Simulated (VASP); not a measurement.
# EuO (ae) (Fm-3m) in VASP: single point with PBE

Aim: the single point of EuO (ae) with PBE.

Program: VASP 6.6.1. These are calculated values, not measurements. Logs are shortened: lines on timing, memory, paths and dates and some standing lists are left out, and cuts for length are marked.

**What was measured.**

A printed reference work, monograph reports, for a bulk crystal of EuO at 300 K: band gap 1.115 eV (optical).

The results are compared with them further down.

## (1) The structure

The structure is cubic, space group Fm-3m (No. 225). Conventional cell: a = 5.064 Å, b = 5.064 Å, c = 5.064 Å, α = 90.00°, β = 90.00°, γ = 90.00°. Eu (site symmetry m-3m) is surrounded by 6 O at 2.53 Å. O (site symmetry m-3m) is surrounded by 6 Eu at 2.53 Å.

## (2) Single point, PBE, collinear spin, typed start

Contents of INCAR:

```
SYSTEM = EuO
PREC = Accurate ; ENCUT = 520
EDIFF = 1E-7 ; ISMEAR = 0
SIGMA = 0.1 ; LREAL = .FALSE.
LASPH = .TRUE. ; NELM = 150
ALGO = Normal ; ISIF = 2
LWAVE = .FALSE. ; LCHARG = .FALSE.
ISPIN = 2 ; MAGMOM = 7.45 0
LORBIT = 11 ; LMAXMIX = 6
GGA = PE ; NBANDS = 22
```

Contents of KPOINTS:

```
Automatic mesh
0
G
  14 14 14
  0 0 0
```

Contents of POSCAR:

```
EuO
1.0
    0.0000000000      2.5320197653      2.5320197653
    2.5320197653      0.0000000000      2.5320197653
    2.5320197653      2.5320197653      0.0000000000
Eu O
1 1
Direct
    0.0000000000      0.0000000000      0.0000000000
    0.5000000000      0.5000000000      0.5000000000
```

Potentials or basis: VASP PAW PBE potentials, release 64 (Eu, O).

Run with:

```
$ cat potpaw_PBE.64/Eu/POTCAR potpaw_PBE.64/O/POTCAR > POTCAR
$ mpirun -np 1 vasp_std > vasp.out
```

OUTCAR:

```text
SYSTEM = EuO
   PREC = Accurate
   ENCUT = 520
   EDIFF = 1E-7
   ISMEAR = 0
   LREAL = .FALSE.
   LASPH = .TRUE.
   NELM = 150
   ISIF = 2
   ISPIN = 2
   LORBIT = 11
   GGA = PE

 ion  position               nearest neighbor table
   1  0.000  0.000  0.000-   2 2.53   2 2.53   2 2.53   2 2.53   2 2.53   2 2.53
   2  0.500  0.500  0.500-   1 2.53   1 2.53   1 2.53   1 2.53   1 2.53   1 2.53

  LATTYP: Found a face centered cubic cell.
 ALAT       =     5.0640395306

  Lattice vectors:

 A1 = (   0.0000000000,   2.5320197653,   2.5320197653)
 A2 = (   2.5320197653,   0.0000000000,   2.5320197653)
 A3 = (   2.5320197653,   2.5320197653,   0.0000000000)

Analysis of symmetry for initial positions (statically):
=====================================================================
 Subroutine PRICEL returns:
 Original cell was already a primitive cell.

 Routine SETGRP: Setting up the symmetry group for a
 face centered cubic supercell.

 Subroutine GETGRP returns: Found 48 space group operations
 (whereof 48 operations were pure point group operations)
 out of a pool of 48 trial point group operations.

The static configuration has the point symmetry O_h .

Analysis of symmetry for dynamics (positions and initial velocities):
=====================================================================
 Subroutine PRICEL returns:
 Original cell was already a primitive cell.

 Routine SETGRP: Setting up the symmetry group for a
 face centered cubic supercell.

 Subroutine GETGRP returns: Found 48 space group operations
 (whereof 48 operations were pure point group operations)
 out of a pool of 48 trial point group operations.

The dynamic configuration has the point symmetry O_h .

Analysis of structural, dynamic, and magnetic symmetry:
=====================================================================
 Subroutine PRICEL returns:
 Original cell was already a primitive cell.

 Routine SETGRP: Setting up the symmetry group for a
 face centered cubic supercell.

 Subroutine GETGRP returns: Found 48 space group operations
 (whereof 48 operations were pure point group operations)
 out of a pool of 48 trial point group operations.

The overall configuration has the point symmetry O_h .

 Subroutine INISYM returns: Found 48 space group operations
 (whereof 48 operations are pure point group operations),
 and found     1 'primitive' translations

----------------------------------------------------------------------------------------

                                     Primitive cell

  volume of cell :      32.4662

  direct lattice vectors                    reciprocal lattice vectors
     0.000000000  2.532019765  2.532019765    -0.197470812  0.197470812  0.197470812
     2.532019765  0.000000000  2.532019765     0.197470812 -0.197470812  0.197470812
     2.532019765  2.532019765  0.000000000     0.197470812  0.197470812 -0.197470812

  length of vectors
     3.580816692  3.580816692  3.580816692     0.342029480  0.342029480  0.342029480

  position of ions in fractional coordinates (direct lattice)
     0.000000000  0.000000000  0.000000000
     0.500000000  0.500000000  0.500000000

  ion indices of the primitive-cell ions
   primitive index   ion index
                 1           1
                 2           2

----------------------------------------------------------------------------------------

 KPOINTS: Automatic mesh

Automatic generation of k-mesh.
 Grid dimensions read from file:
 generate k-points for:   14   14   14

 Generating k-lattice:

  Cartesian coordinates                     Fractional coordinates (reciprocal lattice)
    -0.014105058  0.014105058  0.014105058     0.071428571  0.000000000  0.000000000
     0.014105058 -0.014105058  0.014105058     0.000000000  0.071428571  0.000000000
     0.014105058  0.014105058 -0.014105058     0.000000000  0.000000000  0.071428571

  Length of vectors
     0.024430677  0.024430677  0.024430677

  Shift w.r.t. Gamma in fractional coordinates (k-lattice)
     0.000000000  0.000000000  0.000000000

 Subroutine IBZKPT returns following result:
 ===========================================

 Found    104 irreducible k-points:

 Following reciprocal coordinates:
            Coordinates               Weight
  0.000000  0.000000  0.000000      1.000000
  0.071429  0.000000  0.000000      8.000000
  0.142857  0.000000  0.000000      8.000000
  0.214286  0.000000  0.000000      8.000000
  0.285714  0.000000  0.000000      8.000000
  0.357143  0.000000  0.000000      8.000000
[... 16 lines left out ...]
  0.214286  0.142857  0.000000     24.000000
  0.285714  0.142857  0.000000     24.000000
 [... further k-points ...]
   k-points           NKPTS =    104   k-points in BZ     NKDIM =    104   number of bands    NBANDS=     22
   number of dos      NEDOS =    301   number of ions     NIONS =      2
   total plane-waves  NPLWV =  21952
   dimension x,y,z NGX =    28 NGY =   28 NGZ =   28
   dimension x,y,z NGXF=    56 NGYF=   56 NGZF=   56
   ions per type =               1   1
   NGX,Y,Z   is equivalent  to a cutoff of  13.00, 13.00, 13.00 a.u.
   NGXF,Y,Z  is equivalent  to a cutoff of  26.00, 26.00, 26.00 a.u.
 SYSTEM =  EuO
   PREC   = accura    normal or accurate (medium, high low for compatibility)
   ISTART =      0    job   : 0-new  1-cont  2-samecut
   ICHARG =      2    charge: 1-file 2-atom 10-const
   ISPIN  =      2    spin polarized calculation?
   LNONCOLLINEAR =      F non collinear calculations
   LSORBIT =      F    spin-orbit coupling
   LASPH  =      T    aspherical Exc in radial PAW
   ENCUT  =  520.0 eV  38.22 Ry    6.18 a.u.   6.66  6.66  6.66*2*pi/ulx,y,z
   NELM   =    150;   NELMIN=  2; NELMDL= -5     # of ELM steps
   EDIFF  = 0.1E-06   stopping-criterion for ELM
   LREAL  =      F    real-space projection
   EDIFFG = 0.1E-05   stopping-criterion for IOM
   NSW    =      0    number of steps for IOM
   IBRION =     -1    ionic relax: 0-MD 1-quasi-New 2-CG
   NFREE  =      0    steps in history (QN), initial steepest desc. (CG)
   ISIF   =      2    stress and relaxation
   ISYM   =      2    0-nonsym 1-usesym 2-fastsym
   POTIM  = 0.5000    time-step for ionic-motion
   TEBEG  =    0.0;   TEEND  =   0.0 temperature during run
   PSTRESS=    0.0 pullay stress
   NELECT =      23.0000    total number of electrons
   NUPDOWN=      -1.0000    fix difference up-down
   EMIN   =  10.00;   EMAX   =-10.00  energy-range for DOS
   EFERMI =   0.00;   METHOD = LEGACY
   ISMEAR =     0;   SIGMA  =   0.10  broadening in eV -4-tet -1-fermi 0-gaus
   EFERMI_NEDOS =   21; number of points for ismear=-14 and -15
   IALGO  =     38    algorithm
   IMIX   =      4    mixing-type and parameters
     AMIX     =   0.40;   BMIX     =  1.00
     AMIX_MAG =   1.60;   BMIX_MAG =  1.00
  volume/ion in A,a.u.               =      16.23       109.55
  Fermi-wavevector in a.u.,A,eV,Ry     =   1.459398  2.757862 28.978259  2.129842
  Thomas-Fermi vector in A             =   2.575970
   LORBIT       =     11    0 simple, 1 ext, 2 COOP (PROOUT), +10 PAW based schemes
   GGA     = PE    functional components
   LHFCALC =     F    Hartree Fock is set to
   AEXX    =    0.0000 exact exchange contribution
   IVDW    =     0    specifies the selected vdW correction
   LEPSILON=     F    determine dielectric tensor
   LRPA    =     F    only Hartree local field effects (RPA)
 spin polarized calculation
 Gauss-broadening in eV      SIGMA  =   0.10
  energy-cutoff  :      520.00
  volume of cell :       32.47
 maximum number of plane-waves:       895
   NGX = 13   NGY = 13   NGZ = 13

 number of electron      22.9999995 magnetization       6.9425168

 Free energy of the ion-electron system (eV)
  ---------------------------------------------------
  ext. energy  EPLUGINS =         0.00000000
  ---------------------------------------------------
  free energy    TOTEN  =       -22.04188370 eV

  energy without entropy =      -22.03531640  energy(sigma->0) =      -22.03860005

 E-fermi :   5.0100     XC(G=0): -11.1225

 val. band max:        4.9966568515   @ k =  -0.0714   0.0714   0.0000
 cond. band min:       5.0146159433   @ k =   0.4286   0.3571   0.0000
 fundamental gap:      0.0179590919
 Fermi energy:         5.0099724942

 spin component 1

 k-point     1 :       0.0000    0.0000    0.0000
  band No.  band energies     occupation
      1     -36.5120      1.00000
      2     -14.8515      1.00000
      3     -14.8515      1.00000
      4     -14.8515      1.00000
      5     -13.9104      1.00000
      6       0.9949      1.00000
[... 14 lines left out ...]
     21       8.9491      0.00000
     22      14.2292      0.00000
[... 552 lines left out ...]
  band No.  band energies     occupation
      1     -36.4450      1.00000
      2     -16.0524      1.00000
      3     -14.9932      1.00000
      4     -14.9739      1.00000
      5     -12.8721      1.00000
      6      -0.4134      1.00000
[... 14 lines left out ...]
     21      11.3650      0.00000
     22      17.7337      0.00000

 [... further k-points ...]

 spin component 2

 k-point     1 :       0.0000    0.0000    0.0000
  band No.  band energies     occupation
      1     -33.4790      1.00000
      2     -13.9805      1.00000
      3     -12.5601      1.00000
      4     -12.5601      1.00000
      5     -12.5601      1.00000
      6       1.0840      1.00000
[... 14 lines left out ...]
     21      10.0742      0.00000
     22      16.1887      0.00000
[... 552 lines left out ...]
  band No.  band energies     occupation
      1     -33.3931      1.00000
      2     -14.9480      1.00000
      3     -12.7300      1.00000
      4     -12.7055      1.00000
      5     -11.8395      1.00000
      6      -0.2310      1.00000
[... 14 lines left out ...]
     21      12.4303      0.00000
     22      19.4033      0.00000

 [... further k-points ...]

------------------------ aborting loop because EDIFF is reached ----------------------------------------

  FORCE on cell =-STRESS in cart. coord.  units (eV):
  Direction    XX          YY          ZZ          XY          YZ          ZX
  --------------------------------------------------------------------------------------
  -------------------------------------------------------------------------------------
  Total       -0.0939262     -0.0939262     -0.0939262     -0.0000000     -0.0000000      0.0000000
  in kB       -4.6351763     -4.6351763     -4.6351763     -0.0000000     -0.0000000      0.0000000
  external PRESSURE =      -4.6351763 kB  Pullay stress =       0.0000000 kB

 VOLUME and BASIS-vectors are now :
 -----------------------------------------------------------------------------
  energy-cutoff  :      520.00
  volume of cell :       32.47
      direct lattice vectors                 reciprocal lattice vectors
     0.000000000  2.532019765  2.532019765    -0.197470812  0.197470812  0.197470812
     2.532019765  0.000000000  2.532019765     0.197470812 -0.197470812  0.197470812
     2.532019765  2.532019765  0.000000000     0.197470812  0.197470812 -0.197470812

 POSITION                                       TOTAL-FORCE (eV/Angst)
 -----------------------------------------------------------------------------------
      0.00000      0.00000      0.00000        -0.000000     -0.000000     -0.000000
      2.53202      2.53202      2.53202         0.000000      0.000000      0.000000
 -----------------------------------------------------------------------------------
    total drift:                                0.000000      0.000000      0.000000

  FREE ENERGIE OF THE ION-ELECTRON SYSTEM (eV)
  ---------------------------------------------------
  free  energy   TOTEN  =       -22.0418836970 eV

  energy  without entropy=      -22.0353163959  energy(sigma->0) =      -22.03860005

 total charge

# of ion       s       p       d       f       tot
--------------------------------------------------
    1        2.032   5.768   0.427   6.599  14.827
    2        1.556   3.408   0.000   0.000   4.964
--------------------------------------------------
tot          3.588   9.177   0.427   6.599  19.792

 magnetization (x)

# of ion       s       p       d       f       tot
--------------------------------------------------
    1       -0.012  -0.105   0.148   6.541   6.571
    2       -0.004  -0.092   0.000   0.000  -0.096
--------------------------------------------------
tot         -0.016  -0.197   0.148   6.541   6.475
```

Run time: 2.8 min. Hardware: 1 thread of Intel Xeon Platinum 8375C at 2.90GHz (Ice Lake), shared host; peak memory 0.28 GiB.

Results:

| Item | Value |
| --- | --- |
| Free energy | -22.0419 eV |
| Pressure | -0.5 GPa |
| Band gap on the k mesh | none (metal or under the smearing width) |
| Net moment | 6.94 μB per cell |
| Site moments | Eu +6.57; O -0.10 μB |
| Valence electrons inside the program's atomic spheres | Eu 14.83; O 4.96 |

Levels at points of the mesh, in eV from the Fermi level:
Spin up:
```tsv
k point	band 11	band 12	band 13	band 14	band 15	band 16	band 17	band 18	band 19	band 20
(0.00, 0.00, 0.00)	-0.27	-0.27	-0.21	0.07	0.07	0.07	1.60	1.60	1.60	3.94
(0.50, 0.00, 0.00)	-0.53	-0.31	-0.31	-0.29	-0.26	2.31	4.49	4.49	5.01	7.95
(0.50, 0.50, 0.00)	-0.43	-0.40	-0.40	-0.32	-0.05	-0.05	3.63	5.90	6.84	6.84
```
Spin down:
```
           k point  band 6  band 7  band 8  band 9  band 10  band 11
(0.00, 0.00, 0.00)   -3.93   -3.93   -3.93    0.89     2.71     2.71
(0.50, 0.00, 0.00)   -5.99   -5.07   -5.07    3.13     3.65     4.09
(0.50, 0.50, 0.00)   -3.86   -3.83   -3.83   -0.38     4.13     4.21
```

Caveat: spin-orbit coupling is left out, which moves the levels of the heavy elements; a cell with one magnetic atom can't hold antiferromagnetic order, which such compounds often take; without U or exact exchange the f levels are misplaced, which can close gaps and shift moments and volumes. The state reached can hang on the start; a lower one may exist.

## (3) How close it comes

Step 2. Against the measured gap of EuO, 1.115 eV (optical; 300 K; a printed reference work, monograph), the calculated 0.00 eV is off by -1.11 eV. So large a miss can be the level of theory's own, or it may mean another phase, state or a wrong row. Spin-orbit coupling on Eu is left out. The value is that of PBE on a finite k mesh, which can miss the band edges, without temperature or zero-point motion. Semilocal functionals fall short of measured gaps as a rule. The run's magnetic order (collinear spin, typed start) needn't be the measured crystal's.
